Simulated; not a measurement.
The system is NbAs2.

```xyz
6
Lattice="4.6840 -1.6980 0.0000 4.6840 1.6980 0.0000 -3.8309 0.0000 6.7933" Properties=species:S:1:pos:R:3 pbc="T T T"
Nb    4.8153    0.0000    5.4584
Nb    0.7217    0.0000    1.3349
As   -0.7112    0.0000    3.5868
As    6.2483    0.0000    3.2064
As    2.1499    0.0000    6.0569
As    3.3872    0.0000    0.7364
```

Base run:

* Program: an electronic-structure code
* Functional: PBEsol
* Potentials or basis: built-in PAW
* Cutoff: 420 eV (not typed: the program's choice for these potentials)
* k mesh: 9 × 9 × 4
* Occupations: fermi-dirac, width 0.05 eV
* Spin: no spin polarisation
* Hubbard terms: Nb d U = 4 eV

Its results: band gap on the k mesh none (metal or under the smearing width); pressure -1.2 GPa; largest force 0.167 eV/Å.

Q: The run is repeated on the same cell with these changes: hubbard terms from Nb d U = 4 eV to none; hubbard projectors from ortho-atomic (the default) to none. What comes out?

A: Band gap on the k mesh none (metal or under the smearing width); pressure -2.4 GPa; largest force 0.195 eV/Å.

Caveats: the PAW data sets come from PBE, with cores solved anew for the run's functional, which leaves a small shift of forces and pressure; the density of states is complete only up to the lowest level of the last band computed; U without spin polarisation on a metal has little footing (some runs); the U is typed as a test and isn't derived for this compound (some runs).

Time and hardware: of two timed runs behind this (inputs of 6 atoms), the shorter took 18 s of wall time and the longer 21 s, on 2 threads of AMD EPYC 9R45 (Zen 5). Launch command: `dft run input.yaml --threads 2 --pin off --max-ram 5632MiB --backend cpu --events-out ev --progress --plain --runs-dir out`. The hosts were shared, and the program was a development build.
